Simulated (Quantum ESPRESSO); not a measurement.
Crystal: SnS.

```
CELL_PARAMETERS angstrom
0.00000 3.26514 3.26514
3.26514 0.00000 3.26514
3.26514 3.26514 0.00000
ATOMIC_POSITIONS crystal
Sn 0.00000 0.00000 0.00000
S 0.25000 0.25000 0.25000
```

Measurements of this composition are mostly on another form, of space group No. 62.

| Property | Result |
| --- | --- |
| Program | Quantum ESPRESSO 7.5 |
| Task | single point |
| Functional | PBE |
| Potentials or basis | SSSP 1.3 efficiency PBE |
| Cutoff | 816 eV |
| Density cutoff | 6531 eV |
| k mesh | 7 × 7 × 7 |
| Occupations | fermi-dirac, width 0.05 eV |
| Spin | no spin polarisation |

On this cell: pressure -0.1 GPa; largest force zero by symmetry; band gap on the k mesh 0.40 eV, indirect (least direct gap 0.81 eV).

The same run follows on a disturbed copy (atoms moved at random, drawn with an rms of 0.05 Å):

```
CELL_PARAMETERS angstrom
0.00000 3.26514 3.26514
3.26514 0.00000 3.26514
3.26514 3.26514 0.00000
ATOMIC_POSITIONS crystal
Sn 0.99298 0.00172 0.99972
S 0.26190 0.24766 0.25069
```

Problem. What changes?

Solution. The energy moves by +3.4 meV/atom; pressure 0.0 GPa; largest force 0.168 eV/Å; band gap on the k mesh 0.34 eV, indirect (least direct gap 0.80 eV).

Forces in eV/Å, atoms in the order of the input:
```
Sn  -0.029  0.132  0.099
S    0.029 -0.132 -0.099
```

Stress tensor (GPa, compression positive):
```
-0.01 -0.27 -0.36
-0.27 -0.02  0.05
-0.36  0.05 -0.02
```

Caveats: spin-orbit coupling is left out, which moves the levels of the heavy elements; an odd mesh through Γ misses points on the zone boundary, where band edges often lie.

Of two timed runs behind this (PBE single point; inputs of 2 atoms), the shorter took 20 s of wall time and the longer 75 s, on one thread of AMD EPYC 9R45 (Zen 5). Launch command of the longer: `OMP_NUM_THREADS=1 pw.x -in pw.in > pw.out`. The hosts were shared with other jobs.
